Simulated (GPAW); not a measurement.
# Zn2SeS (P-4m2) in GPAW: a series of runs

Aim: see how the results for Zn2SeS move with the level of theory and the settings. Levels: PBEsol+D3(BJ), PBEsol+D3(BJ)+ATM, PBEsol+D4. Tasks: relaxation of cell and atoms.

Program: GPAW 26.7.0. These are calculated values, not measurements. Logs are shortened: lines on timing, memory, paths and dates and some standing lists are left out, and cuts for length are marked. The log counts tension as positive stress, the text compression.

### Step 1. Starting point

It takes space group P-4m2 (No. 115, tetragonal). The conventional cell has a = 3.909 Å, b = 3.909 Å, c = 5.522 Å, α = 90.00°, β = 90.00°, γ = 90.00°. Around Se (site symmetry -4m2) lie 4 Zn at 2.44 Å. Around Zn (site symmetry 2mm) lie 2 S at 2.35 Å and 2 Se at 2.44 Å. S (site symmetry -4m2) has 4 Zn at 2.35 Å as nearest neighbours.

The cell comes from a database or a generator and needn't be the stable form of this composition.

### Step 2. Relaxation of cell and atoms, PBEsol+D3(BJ)

Input file run.py:

```python
from ase import Atoms
from ase.calculators.mixing import SumCalculator
from ase.filters import FrechetCellFilter
from ase.io import write
from ase.optimize import BFGS
from dftd3.ase import DFTD3
from gpaw import GPAW, PW, setup_paths

setup_paths.insert(0, '.')

atoms = Atoms(['Se', 'Zn', 'Zn', 'S'],
              cell=[[3.90928706, 0.0, 0.0],
                    [0.0, 3.90928706, 0.0],
                    [0.0, 0.0, 5.52211514]],
              scaled_positions=[[0.0, 0.0, 0.5],
                                [0.0, 0.5, 0.23693637],
                                [0.5, 0.0, 0.76306363],
                                [0.5, 0.5, 0.0]],
              pbc=True)

calc = GPAW(mode=PW(600),
            xc='PBEsol',
            kpts={'size': (5, 5, 4), 'gamma': True},
            occupations={'name': 'fermi-dirac', 'width': 0.05},
            nbands=31,
            convergence={'density': 1e-05, 'forces': 0.0001},
            maxiter=150,
            txt='gpaw.txt')
atoms.calc = SumCalculator([calc, DFTD3(method='pbesol', damping='d3bj')])
opt = BFGS(FrechetCellFilter(atoms), trajectory='relax.traj', logfile='-')
done = opt.run(fmax=0.02, steps=60)
calc.write('gs.gpw')
write('result.traj', atoms)
print('Converged:', done)
print('Cell:', atoms.cell.cellpar().round(4))
print('Volume:', round(atoms.get_volume(), 4))
print(atoms.get_scaled_positions().round(5))
```

Potentials or basis: PAW data sets generated in the run's folder for this functional, pw.

Launch:

```bash
gpaw-setup -f PBEsol S Se Zn
OMP_NUM_THREADS=1 python run.py
```

gpaw.txt:

```text
__  _  _
 | _ |_)|_||  |
 |__||  | ||/\| - 26.7.0

Input parameters:
  mode=PW(ecut=600.0),
  convergence={'density': 1e-05, 'forces': 0.0001},
  kpts=MonkhorstPack(size=(5, 5, 4), gamma=True),
  maxiter=150,
  nbands=31,
  occupations=Occupations(name='fermi-dirac', width=0.05),
  xc=XC(name='PBEsol')

Diagonalizing LCAO Hamiltonian
Converting LCAO to pw mode
   .---------.
  /|         |
 * |         |
 | |         |
 | |  Zn     |
 | |         |
 Sen         |
 | .---------.
 |/    S    /
 *---------*

Atoms  # Å, Bohr magnetons
|   | symbol |        x |        y |        z |    initial magnetic moments |
|---|--------|----------|----------|----------|-----------------------------|
| 0 |     Se | 0.000000 | 0.000000 | 2.761058 | ( 0.0000,  0.0000,  0.0000) |
| 1 |     Zn | 0.000000 | 1.954644 | 1.308390 | ( 0.0000,  0.0000,  0.0000) |
| 2 |     Zn | 1.954644 | 0.000000 | 4.213725 | ( 0.0000,  0.0000,  0.0000) |
| 3 |      S | 1.954644 | 1.954644 | 0.000000 | ( 0.0000,  0.0000,  0.0000) |

Unit cell  # Å
| periodic |        x |        y |        z |  lengths |    angles |
|----------|----------|----------|----------|----------|-----------|
|      yes | 3.909287 | 0.000000 | 0.000000 | 3.909287 | 90.000000 |
|      yes | 0.000000 | 3.909287 | 0.000000 | 3.909287 | 90.000000 |
|      yes | 0.000000 | 0.000000 | 5.522115 | 5.522115 | 90.000000 |

Number of symmetries: 8
Symmetry operations  # r_c * U_cc + t_c -> r_c
|   | kind |            matrix            |
|---|------|------------------------------|
| 0 |  E   |  1, 0, 0,  0, 1, 0,  0, 0, 1 |
| 1 |  σ   |  1, 0, 0,  0,-1, 0,  0, 0, 1 |
| 2 |  C2  |  0, 1, 0,  1, 0, 0,  0, 0,-1 |
| 3 |  S4  |  0, 1, 0, -1, 0, 0,  0, 0,-1 |
| 4 |  S4  |  0,-1, 0,  1, 0, 0,  0, 0,-1 |
| 5 |  C2  |  0,-1, 0, -1, 0, 0,  0, 0,-1 |
| 6 |  σ   | -1, 0, 0,  0, 1, 0,  0, 0, 1 |
| 7 |  C2  | -1, 0, 0,  0,-1, 0,  0, 0, 1 |

BZ-sampling:
  Number of BZ points: 100
  Number of IBZ points: 18
[... 211 lines left out ...]
Gap: 1.488 eV
Transition (v -> c):
  (s=0, k=0, n=17, [0.00, 0.00, 0.00]) -> (s=0, k=0, n=18, [0.00, 0.00, 0.00])
No difference between direct/indirect transitions

Stress tensor  # eV/Ang^3
|        x |        y |        z |
|----------|----------|----------|
| 0.007256 | 0.000000 | 0.000000 |
| 0.000000 | 0.007256 | 0.000000 |
| 0.000000 | 0.000000 | 0.007744 |

Forces  # eV/Ang
|        x |       y |        z |
|----------|---------|----------|
| -0.00000 | 0.00000 |  0.00000 |  # Se   0
|  0.00000 | 0.00000 | -0.00070 |  # Zn   1
|  0.00000 | 0.00000 |  0.00070 |  # Zn   2
|  0.00000 | 0.00000 |  0.00000 |  # S    3

Interpolating wave functions to new cell

            Zn

       SeZn

              S

Atoms  # Å, Bohr magnetons
|   | symbol |         x |        y |        z |    initial magnetic moments |
|---|--------|-----------|----------|----------|-----------------------------|
| 0 |     Se |  0.000000 | 0.000000 | 2.756796 | ( 0.0000,  0.0000,  0.0000) |
| 1 |     Zn | -0.000000 | 1.951699 | 1.306365 | ( 0.0000,  0.0000,  0.0000) |
| 2 |     Zn |  1.951699 | 0.000000 | 4.207227 | ( 0.0000,  0.0000,  0.0000) |
| 3 |      S |  1.951699 | 1.951699 | 0.000000 | ( 0.0000,  0.0000,  0.0000) |

Unit cell  # Å
| periodic |        x |        y |        z |  lengths |    angles |
|----------|----------|----------|----------|----------|-----------|
|      yes | 3.903399 | 0.000000 | 0.000000 | 3.903399 | 90.000000 |
|      yes | 0.000000 | 3.903399 | 0.000000 | 3.903399 | 90.000000 |
|      yes | 0.000000 | 0.000000 | 5.513592 | 5.513592 | 90.000000 |

Number of symmetries: 8
Symmetry operations  # r_c * U_cc + t_c -> r_c
|   | kind |            matrix            |
|---|------|------------------------------|
| 0 |  E   |  1, 0, 0,  0, 1, 0,  0, 0, 1 |
| 1 |  σ   |  1, 0, 0,  0,-1, 0,  0, 0, 1 |
| 2 |  C2  |  0, 1, 0,  1, 0, 0,  0, 0,-1 |
| 3 |  S4  |  0, 1, 0, -1, 0, 0,  0, 0,-1 |
| 4 |  S4  |  0,-1, 0,  1, 0, 0,  0, 0,-1 |
| 5 |  C2  |  0,-1, 0, -1, 0, 0,  0, 0,-1 |
| 6 |  σ   | -1, 0, 0,  0, 1, 0,  0, 0, 1 |
| 7 |  C2  | -1, 0, 0,  0,-1, 0,  0, 0, 1 |

BZ-sampling:
  Number of BZ points: 100
  Number of IBZ points: 18
[... 209 lines left out ...]
Gap: 1.506 eV
Transition (v -> c):
  (s=0, k=0, n=17, [0.00, 0.00, 0.00]) -> (s=0, k=0, n=18, [0.00, 0.00, 0.00])
No difference between direct/indirect transitions

Stress tensor  # eV/Ang^3
|        x |        y |        z |
|----------|----------|----------|
| 0.005341 | 0.000000 | 0.000000 |
| 0.000000 | 0.005341 | 0.000000 |
| 0.000000 | 0.000000 | 0.005829 |

Forces  # eV/Ang
|       x |       y |        z |
|---------|---------|----------|
| 0.00000 | 0.00000 |  0.00000 |  # Se   0
| 0.00000 | 0.00000 | -0.00302 |  # Zn   1
| 0.00000 | 0.00000 |  0.00302 |  # Zn   2
| 0.00000 | 0.00000 |  0.00000 |  # S    3

Interpolating wave functions to new cell

            Zn

       SeZn

              S

Atoms  # Å, Bohr magnetons
|   | symbol |         x |         y |         z |    initial magnetic moments |
|---|--------|-----------|-----------|-----------|-----------------------------|
| 0 |     Se |  0.000000 | -0.000000 |  2.715667 | ( 0.0000,  0.0000,  0.0000) |
| 1 |     Zn | -0.000000 |  1.923346 |  1.286466 | ( 0.0000,  0.0000,  0.0000) |
| 2 |     Zn |  1.923346 | -0.000000 |  4.144869 | ( 0.0000,  0.0000,  0.0000) |
| 3 |      S |  1.923346 |  1.923346 | -0.000000 | ( 0.0000,  0.0000,  0.0000) |

Unit cell  # Å
| periodic |        x |         y |         z |  lengths |    angles |
|----------|----------|-----------|-----------|----------|-----------|
|      yes | 3.846693 |  0.000000 |  0.000000 | 3.846693 | 90.000000 |
|      yes | 0.000000 |  3.846693 | -0.000000 | 3.846693 | 90.000000 |
|      yes | 0.000000 | -0.000000 |  5.431335 | 5.431335 | 90.000000 |

Number of symmetries: 8
Symmetry operations  # r_c * U_cc + t_c -> r_c
|   | kind |            matrix            |
|---|------|------------------------------|
| 0 |  E   |  1, 0, 0,  0, 1, 0,  0, 0, 1 |
| 1 |  σ   |  1, 0, 0,  0,-1, 0,  0, 0, 1 |
| 2 |  C2  |  0, 1, 0,  1, 0, 0,  0, 0,-1 |
| 3 |  S4  |  0, 1, 0, -1, 0, 0,  0, 0,-1 |
| 4 |  S4  |  0,-1, 0,  1, 0, 0,  0, 0,-1 |
| 5 |  C2  |  0,-1, 0, -1, 0, 0,  0, 0,-1 |
| 6 |  σ   | -1, 0, 0,  0, 1, 0,  0, 0, 1 |
| 7 |  C2  | -1, 0, 0,  0,-1, 0,  0, 0, 1 |

BZ-sampling:
  Number of BZ points: 100
  Number of IBZ points: 18
[... 194 lines left out ...]
|         12 |        -0.599 |     2.000 |
|         13 |         1.838 |     2.000 |
|         14 |         1.838 |     2.000 |
|         15 |         4.303 |     2.000 |
[... 8 lines left out ...]
|         24 |        15.193 |     0.000 |
|         25 |        15.439 |     0.000 |
|        ... |               |           |
|         30 |        18.128 |     0.000 |

Gap: 1.680 eV
Transition (v -> c):
  (s=0, k=0, n=17, [0.00, 0.00, 0.00]) -> (s=0, k=0, n=18, [0.00, 0.00, 0.00])
No difference between direct/indirect transitions

Stress tensor  # eV/Ang^3
|         x |         y |         z |
|-----------|-----------|-----------|
| -0.015444 |  0.000000 | -0.000000 |
|  0.000000 | -0.015444 | -0.000000 |
| -0.000000 | -0.000000 | -0.014937 |

Forces  # eV/Ang
|       x |        y |        z |
|---------|----------|----------|
| 0.00000 |  0.00000 |  0.00000 |  # Se   0
| 0.00000 |  0.00000 | -0.02403 |  # Zn   1
| 0.00000 | -0.00000 |  0.02403 |  # Zn   2
| 0.00000 | -0.00000 | -0.00000 |  # S    3

Interpolating wave functions to new cell

            Zn

       SeZn

              S

Atoms  # Å, Bohr magnetons
|   | symbol |         x |         y |         z |    initial magnetic moments |
|---|--------|-----------|-----------|-----------|-----------------------------|
| 0 |     Se |  0.000000 | -0.000000 |  2.718024 | ( 0.0000,  0.0000,  0.0000) |
| 1 |     Zn | -0.000000 |  1.925041 |  1.287295 | ( 0.0000,  0.0000,  0.0000) |
| 2 |     Zn |  1.925041 | -0.000000 |  4.148752 | ( 0.0000,  0.0000,  0.0000) |
| 3 |      S |  1.925041 |  1.925041 | -0.000000 | ( 0.0000,  0.0000,  0.0000) |

Unit cell  # Å
| periodic |        x |         y |         z |  lengths |    angles |
|----------|----------|-----------|-----------|----------|-----------|
|      yes | 3.850082 |  0.000000 |  0.000000 | 3.850082 | 90.000000 |
|      yes | 0.000000 |  3.850082 | -0.000000 | 3.850082 | 90.000000 |
|      yes | 0.000000 | -0.000000 |  5.436047 | 5.436047 | 90.000000 |

Number of symmetries: 8
Symmetry operations  # r_c * U_cc + t_c -> r_c
|   | kind |            matrix            |
|---|------|------------------------------|
| 0 |  E   |  1, 0, 0,  0, 1, 0,  0, 0, 1 |
| 1 |  σ   |  1, 0, 0,  0,-1, 0,  0, 0, 1 |
| 2 |  C2  |  0, 1, 0,  1, 0, 0,  0, 0,-1 |
| 3 |  S4  |  0, 1, 0, -1, 0, 0,  0, 0,-1 |
| 4 |  S4  |  0,-1, 0,  1, 0, 0,  0, 0,-1 |
| 5 |  C2  |  0,-1, 0, -1, 0, 0,  0, 0,-1 |
| 6 |  σ   | -1, 0, 0,  0, 1, 0,  0, 0, 1 |
| 7 |  C2  | -1, 0, 0,  0,-1, 0,  0, 0, 1 |

BZ-sampling:
  Number of BZ points: 100
  Number of IBZ points: 18
[... 191 lines left out ...]
|         12 |        -0.618 |     2.000 |
|         13 |         1.817 |     2.000 |
|         14 |         1.817 |     2.000 |
|         15 |         4.273 |     2.000 |
[... 8 lines left out ...]
|         24 |        15.150 |     0.000 |
|         25 |        15.388 |     0.000 |
|        ... |               |           |
|         30 |        18.090 |     0.000 |

Gap: 1.669 eV
Transition (v -> c):
  (s=0, k=0, n=17, [0.00, 0.00, 0.00]) -> (s=0, k=0, n=18, [0.00, 0.00, 0.00])
No difference between direct/indirect transitions

Stress tensor  # eV/Ang^3
|         x |         y |         z |
|-----------|-----------|-----------|
| -0.014090 |  0.000000 | -0.000000 |
|  0.000000 | -0.014090 | -0.000000 |
| -0.000000 | -0.000000 | -0.013586 |

Forces  # eV/Ang
|        x |        y |        z |
|----------|----------|----------|
|  0.00000 |  0.00000 |  0.00000 |  # Se   0
|  0.00000 |  0.00000 | -0.01930 |  # Zn   1
| -0.00000 | -0.00000 |  0.01930 |  # Zn   2
|  0.00000 |  0.00000 | -0.00000 |  # S    3

# Writing to gs.gpw (mode='')
```

It took 90 s on 1 thread of Intel Xeon Platinum 8488C (Sapphire Rapids), shared host; peak memory 0.27 GiB.

What came out:

```yaml
Free_energy: -15.5880 eV
Relaxed_volume: 20.14 Å³/atom
Relaxed_cell: a = 3.850 Å, b = 3.850 Å, c = 5.436 Å, α = 90.00°, β = 90.00°, γ = 90.00°
Space_group_after_relaxing_to_0.05_Å: P-4m2 (No. 115)
Energy_gained_by_relaxing: 9.9 meV/atom
Ionic_steps: 4
Pressure_after_relaxing: 0.0 GPa
Largest_force_after_relaxing: 0.019 eV/Å
Band_gap_on_the_k_mesh: 1.67 eV, direct
Dispersion_energy_per_atom: -0.286 eV
```

Forces on the atoms (eV/Å):
```
Se   0.000  0.000  0.000
Zn   0.000  0.000 -0.019
Zn   0.000  0.000  0.019
S    0.000  0.000  0.000
```

Stress tensor (GPa, compression positive):
```
 0.02  0.00  0.00
 0.00  0.02  0.00
 0.00  0.00 -0.06
```

The path:
```csv
step,energy change (eV),largest force (eV/Å),pressure (GPa),volume (Å³)
1,0.0000,0.0004,-3.23,84.39
2,-0.0073,0.0027,-2.94,84.01
3,-0.0392,0.0238,0.20,80.37
4,-0.0394,0.0190,-0.01,80.58
```

Final structure:
```yaml
crystal:
  lattice:
    - [3.85008, 0.00000, 0.00000]
    - [0.00000, 3.85008, 0.00000]
    - [0.00000, 0.00000, 5.43605]
  atoms:
    - { symbol: Se, position: [0.00000, 0.00000, 0.50000] }
    - { symbol: Zn, position: [0.00000, 0.50000, 0.23681] }
    - { symbol: Zn, position: [0.50000, 0.00000, 0.76319] }
    - { symbol: S, position: [0.50000, 0.50000, 0.00000] }
```

Caveat: the real-space grid changes only in steps as the cell moves.

[end of part 1 of 2]
